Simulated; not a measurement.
# CaGaSiH: what changed settings do

The reference input for the program (plane-wave DFT with PAW):

```yaml
crystal:
  lattice:
    - [4.0911015028, 0.0, 0.0]
    - [-2.0455507514, 3.5429978309, 0.0]
    - [0.0, 0.0, 4.7628]
  atoms:
    - { symbol: Ca, position: [0.3333333333, 0.6666666667, 0.0] }
    - { symbol: Ga, position: [0.0, 0.0, 0.5568] }
    - { symbol: Si, position: [0.6666666667, 0.3333333333, 0.4337] }
    - { symbol: H, position: [0.0, 0.0, 0.925] }
basis:
  ecutwfc: 420
kpoints:
  mp_grid: { grid: [6, 6, 4] }
hamiltonian:
  xc: pbe
scf:
  occupations: { method: gaussian, width: 0.1 }
output:
  forces: true
  stress: true
  eigenvalues: true
```

Command:

```bash
dft run input.yaml --threads 1 --pin off --max-ram 1331MiB --backend cpu --events-out ev --progress --plain --runs-dir out
```

The run converges in 7 SCF iterations on 24 irreducible k-points: pressure 0.10 GPa, largest force 0.036 eV/Å, gap on the sampled k-points 0.26 eV.

Settings here are deliberately varied, not converged. Each trial's input is given as a difference from the reference's; energies are extrapolated to zero smearing where there is one, and pressure is positive in compression. Charged cells sit in a uniform background, and their pressures hang on that convention.

Trial 1 (volume scaled):

```diff
 crystal:
   lattice:
-    - [4.0911015028, 0.0, 0.0]
-    - [-2.0455507514, 3.5429978309, 0.0]
-    - [0.0, 0.0, 4.7628]
+    - [4.3231561655, 0.0, 0.0]
+    - [-2.1615780828, 3.7439630639, 0.0]
+    - [0.0, 0.0, 5.0329546141]
 kpoints:
-  mp_grid: { grid: [6, 6, 4] }
+  mp_grid: { grid: [3, 3, 2] }
+  band_path: { path: [[0, 0, 0], [0.5, 0, 0], [0.5, 0.5, 0.5]], npoints: 8 }
 hamiltonian:
-  xc: pbe
+  xc: pbesol
 scf:
-  occupations: { method: gaussian, width: 0.1 }
+  occupations: { method: gaussian }
+magnetization:
+  spin_polarized: true
```

The run converges in 11 SCF iterations on 6 irreducible k-points: pressure -8.88 GPa, largest force 0.282 eV/Å, gap on the sampled k-points 0.36 eV, cell moment 0.00 μB. It warns that no starting moments were given.

Trial 2:

```diff
+total_charge: 0.5
 basis:
+  ecutrho_ratio: 5
 kpoints:
-  mp_grid: { grid: [6, 6, 4] }
+  mp_grid: { grid: [3, 3, 1] }
 hamiltonian:
-  xc: pbe
+  xc: pbesol
```

The run converges in 8 SCF iterations on 3 irreducible k-points: pressure 5.73 GPa (with the neutralising background of the charged cell), largest force 0.602 eV/Å, no gap.

Trial 3:

```diff
+total_charge: -2
-basis:
-  ecutwfc: 420
+basis: {}
 kpoints:
-  mp_grid: { grid: [6, 6, 4] }
+  mp_grid: { kspacing: 0.79 }
 scf:
-  occupations: { method: gaussian, width: 0.1 }
+  occupations: { method: tetrahedron_uncorrected }
+  n_extra_bands: 1
```

The run converges in 11 SCF iterations on 6 irreducible k-points: pressure -15.22 GPa (with the neutralising background of the charged cell), largest force 1.113 eV/Å, no gap. It warns that the printed bands weren't solved further after the SCF.

Trial 4 (volume scaled):

```diff
 crystal:
   lattice:
-    - [4.0911015028, 0.0, 0.0]
-    - [-2.0455507514, 3.5429978309, 0.0]
-    - [0.0, 0.0, 4.7628]
+    - [4.1974110991, 0.0, 0.0]
+    - [-2.0987055496, 3.635064642, 0.0]
+    - [0.0, 0.0, 4.8865640633]
 basis:
-  ecutwfc: 420
+  ecutwfc: 410
```

The run converges in 7 SCF iterations on 24 irreducible k-points: energy 18.2 meV per atom above the reference, pressure -3.99 GPa, largest force 0.122 eV/Å, gap on the sampled k-points 0.33 eV. It warns that the cutoff lies under the recommended one, 420 eV for these potentials.

Wall-clock times with 4 atoms in the input: PBEsol single point (2 runs), 4.3 to 8.6 s each; PBE single point (3 runs), 4.8 to 8.8 s each. They ran on one thread (processor not recorded). Each time covers all that its run computed. The program was a development build.
